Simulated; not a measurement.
# LaCrAsO (LaCrAsO): the cost of one run

Computed with an electronic-structure code (DFT, PAW plane waves, r2scan, unless a step's input says otherwise).

### 1 The system as given

Symmetry: P4/nmm, No. 129, tetragonal system. The conventional cell has a = 4.041 Å, b = 4.041 Å, c = 8.986 Å, α = 90.00°, β = 90.00°, γ = 90.00°. Around La (site symmetry 4mm) lie 4 O at 2.36 Å. Cr (site symmetry -4m2) has 4 As at 2.49 Å and 4 Cr at 2.86 Å as nearest neighbours. As (site symmetry 4mm) has 4 Cr at 2.49 Å as nearest neighbours. O (site symmetry -4m2) has 4 La at 2.36 Å as nearest neighbours.

Structure file:

```
CELL_PARAMETERS angstrom
4.04120 0.00000 0.00000
0.00000 4.04120 0.00000
0.00000 0.00000 8.98630
ATOMIC_POSITIONS crystal
La 0.50000 0.00000 0.13650
La 0.00000 0.50000 0.86350
Cr 0.00000 0.00000 0.50000
Cr 0.50000 0.50000 0.50000
As 0.50000 0.00000 0.66250
As 0.00000 0.50000 0.33750
O 0.00000 0.00000 0.00000
O 0.50000 0.50000 0.00000
```

### 2 A run

input.yaml reads:

```yaml
crystal:
  lattice:
    - [4.0412, 0.0, 0.0]
    - [0.0, 4.0412, 0.0]
    - [0.0, 0.0, 8.9863]
  atoms:
    - { symbol: La, position: [0.5, 0.0, 0.1365] }
    - { symbol: La, position: [0.0, 0.5, 0.8635] }
    - { symbol: Cr, position: [0.0, 0.0, 0.5], spin: 3.0 }
    - { symbol: Cr, position: [0.5, 0.5, 0.5], spin: 3.0 }
    - { symbol: As, position: [0.5, 0.0, 0.6625] }
    - { symbol: As, position: [0.0, 0.5, 0.3375] }
    - { symbol: O, position: [0.0, 0.0, 0.0] }
    - { symbol: O, position: [0.5, 0.5, 0.0] }
  symmetry: { tolerance: 0.0003 }
hamiltonian:
  xc: r2scan
  pseudopotentials: { kind: paw, paw: { folder: soft_1 } }
basis:
  ecutwfc: 500
magnetization:
  spin_polarized: true
scf:
  occupations: { method: fermi_dirac, width: 0.05 }
kpoints:
  mp_grid: { grid: [7, 7, 3], shift: [0, 0, 0] }
output:
  forces: true
  stress: true
  eigenvalues: true
```

On the command line:

```sh
> dft run input.yaml --threads 2 --pin off --max-ram 5632MiB --backend cpu --events-out ev --progress --plain --runs-dir out
```

**Question.** How long does this run take on 2 threads of Intel Xeon Platinum 8259CL at 2.50GHz (Skylake/Cascade Lake), shared host, and how much memory does it need?

About 2.7 min, with a peak of 1.6 GiB.
